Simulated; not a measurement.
LiPd, space group P-6m2: an equation of state with a fit, run with an electronic-structure code, Python API.

The script, `eos_lipd.py`:
```python
"""Energy against volume for LiPd, with a fit."""

import warnings

import dft as az
import numpy as np

vectors0 = np.array([
    [2.7673, 0.0, 0.0],
    [-1.38365, 2.3965521, 0.0],
    [0.0, 0.0, 4.1306],
])
sites = [
    ("Li", (0.0, 0.0, 0.0)),
    ("Pd", (1 / 3, 2 / 3, 0.5)),
]


def on_lattice(cell):
    crystal = az.Crystal(lattice=az.Lattice.of(cell))
    for symbol, position in sites:
        crystal = crystal.atom(symbol, position)
    return crystal


def main() -> None:
    warnings.simplefilter("ignore", az.DeckWarning)

    # uniform scaling of the cell
    volumes, energies = [], []
    for scale in np.linspace(0.92, 1.08, 7):
        cell = vectors0 * scale ** (1 / 3)
        calc = (
            on_lattice(cell).calculation()
            .pseudopotentials("paw", paw={"folder": "soft_1"})
            .functional("lda")
            .occupations("methfessel_paxton", width=0.15)
            .basis(500)
            .kpoints(12, 12, 7)
        )
        rep = calc.run(threads=1).report
        volumes.append(abs(np.linalg.det(cell)) / len(sites))
        energies.append(rep["free_energy_ev"] / len(sites))
        print(f"V = {volumes[-1]:8.4f} A^3/atom  F = {energies[-1]:.5f} eV/atom")

    # third-order Birch-Murnaghan: a cubic in V^(-2/3)
    x = np.array(volumes) ** (-2 / 3)
    poly = np.polynomial.Polynomial.fit(x, energies, 3).convert()
    roots = poly.deriv().roots()
    x0 = min((r.real for r in roots if abs(r.imag) < 1e-9 and poly.deriv(2)(r.real) > 0), key=lambda r: abs(r - x.mean()))
    v0 = x0 ** -1.5
    b0 = 4 / 9 * poly.deriv(2)(x0) * v0 ** (-7 / 3) * 160.21766
    b1 = 4 + 2 / 3 * x0 * poly.deriv(3)(x0) / poly.deriv(2)(x0)
    print(f"V0 = {v0:.4f} A^3/atom, B0 = {b0:.1f} GPa, dB/dP = {b1:.2f}")


if __name__ == "__main__":
    main()
```

Its results, one of them left out:

| V (Å³/atom) | F less the lowest row shown (meV/atom) |
| --- | --- |
| 12.601 | ? |
| 12.967 | 0.00 |
| 13.332 | 4.20 |
| 13.697 | 14.11 |
| 14.062 | 28.84 |
| 14.428 | 47.64 |
| 14.793 | 69.85 |

What is the missing energy at 12.601 Å³ an atom?

A third-order Birch-Murnaghan fit, E = E0 + (9 V0 B0 / 16) [(t - 1)³ B' + (t - 1)² (6 - 4t)] with t = (V0/V)^(2/3), through the 6 rows shown gives V0 = 12.912 Å³, B0 = 107.2 GPa, B' = 4.96 and E0 = -0.07 meV. At V = 12.601 Å³, t = 1.01640, and the fit extrapolates to 2.56 meV. The run gave 2.55 meV, a miss of 0.00 meV.

Notes:
- No spin polarisation was allowed.
- Shape and fractional positions are held along the curve, so the bulk modulus is an upper value where they are free to relax.
- For a metal this k-point mesh is coarse: on a finer one energies can move by several to tens of meV an atom and pressures by half a GPa or more, differences at one mesh by less.
- The PAW files read here were made with PBE, not with each functional that runs on them.
- The structure is a deposited one; some such entries were measured under pressure or heat, so a shift against it needn't be the functional's error alone.
- The script silences the warnings on its input, which a real study should read.
- Hardware and time: 16 s on 1 thread of Intel(R) Xeon(R) Processor @ 2.30GHz, with other jobs on the host, peak memory 0.52 GiB.
